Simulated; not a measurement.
La vacancy in LaFeSi

All numbers are calculated (PBE, no spin polarisation, no spin-orbit coupling; PAW set soft_2, 420 eV, k-mesh 3×3×3), not measured.

The relaxed host crystal (no gap at this level of theory):

```xyz
6
Lattice="4.0929 0.0000 0.0000 0.0000 4.0929 0.0000 0.0000 0.0000 7.1967" Properties=species:S:1:pos:R:3 pbc="T T T"
Fe    0.0000    0.0000    0.0000
Fe    2.0464    2.0464    0.0000
La    2.0464    0.0000    4.9739
La    0.0000    2.0464    2.2227
Si    2.0464    0.0000    1.1089
Si    0.0000    2.0464    6.0878
```

Supercell of 24 atoms, rows of the matrix [[0,-2,0],[2,0,0],[-1,1,1]] times the cell vectors; La vacancy at (0.500, 0.000, 0.691) in fractions of the cell above. Atoms are relaxed at the host's cell, from a start shaken by 0.03 Å near the defect. The cell loses 1 of its 8 La, so this is a heavily defective crystal.

Distances from the empty La site (Å), by shell of the perfect crystal:

```csv
shell,perfect crystal,"relaxed, charge 0"
4 Fe,3.02,2.99
4 Si,3.10,3.09
1 Si,3.33,3.35
```

| charge | gap of the cell on the mesh (eV) |
| --- | --- |
| 0 | 0.00 |

Formation energy of the neutral defect: 3.04 eV, taking atoms from and to the elements' standard states (no corrections for gases), so it belongs to those chemical potentials alone.

Caveats: a metal with Cr, Mn, Fe, Co or Ni was run without spin, and may be magnetic; small supercell, so energies and levels can be off by tenths of an eV; one random start near the defect, so other minima are possible.

Wall time of the runs, where recorded: PBE single point (24 atoms), 3.5 s; PBE cell relaxation (2 runs, 6 atoms), 8.6 to 17 s each; PBE relaxation (23 atoms), 49 s. They ran on 8 threads of Intel Xeon 6975P-C (Granite Rapids). Launch command: `dft run input.yaml --threads 8 --pin off --max-ram 14336MiB --backend cpu --events-out ev --progress --plain --runs-dir out`. Each time covers all that its run computed. The machines were shared, and the program was a development build.
